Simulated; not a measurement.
**VO2 under changes of volume**

One of the cells (10.281 Å³/atom); the others are scaled copies at fixed shape and fractional positions:

```xyz
12
Lattice="5.4365 0.0000 0.0000 0.0000 4.5050 0.0000 -2.0368 0.0000 5.0376" Properties=species:S:1:pos:R:3 pbc="T T T"
V     0.8552    0.0190    1.2351
V     3.5629    2.2715    1.2837
V     2.5445    4.4860    3.8025
V    -0.1632    2.2335    3.7540
O     1.9734    1.3453    0.5085
O     2.4447    3.5978    2.0103
O     1.4263    3.1596    4.5291
O     0.9550    0.9072    3.0274
O    -1.2905    3.5964    4.5386
O     3.6718    1.3439    3.0178
O     4.6902    0.9086    0.4990
O    -0.2721    3.1611    2.0198
```

The cell is a database's computed one.

| Quantity | Value |
| --- | --- |
| Program | unnamed code |
| Functional | revPBE |
| Potentials or basis | built-in PAW |
| Cutoff | 420 eV (not typed: the program's choice for these potentials) |
| k mesh | 5 × 6 × 5 |
| Occupations | fermi-dirac, width 0.05 eV |
| Spin | collinear spin, ferromagnetic start |
| Starting moments | [2.0, 2.0, 2.0, 2.0, 0.0, 0.0, 0.0, 0.0, 0.0, 0.0, 0.0, 0.0] μB |

| volume (Å³/atom) | energy over the lowest point (meV/atom) | pressure (GPa) | largest force (eV/Å) |
| --- | --- | --- | --- |
| 9.665 | 12.70 | 10.5 | 0.383 |
| 9.870 | 3.02 | 5.0 | 0.352 |
| 10.076 | 0.00 | 0.1 | 0.322 |
| 10.281 | 2.98 | -4.3 | 0.293 |
| 10.487 | ? | ? | ? |
| 10.693 | 24.33 | -11.8 | 0.263 |
| 10.898 | 41.60 | -14.9 | 0.291 |

Question: What does the run at 10.487 Å³/atom give?

Answer: Energy over the lowest point 11.26 meV/atom; pressure -8.3 GPa; largest force 0.264 eV/Å.

Worked out: A Birch-Murnaghan fit of order 3 (a polynomial in V^(-2/3)) to the other rows has its minimum at 10.07 Å³/atom with B0 = V·E''(V) = 228 GPa and B' = 4.6 at fixed shape and positions, which overstates the stiffness. It gives 11.26 meV/atom at 10.487 Å³/atom, against the run's 11.26, and -dE/dV = -8.4 GPa, against -8.3.

Energies are extrapolated to zero smearing.

Caveats: the PAW data sets come from PBE, with cores solved anew for the run's functional, which leaves a small shift of forces and pressure.

Run times: 7 timed runs behind this (revPBE single point; inputs of 12 atoms) took 11 to 15 s of wall time each (median 13 s), on 2 threads of AMD EPYC 9B45 (Zen 5). Launch command: `dft run input.yaml --threads 2 --pin off --max-ram 5120MiB --backend cpu --events-out ev --progress --plain --runs-dir out`. The hosts were shared, and the program was a development build.
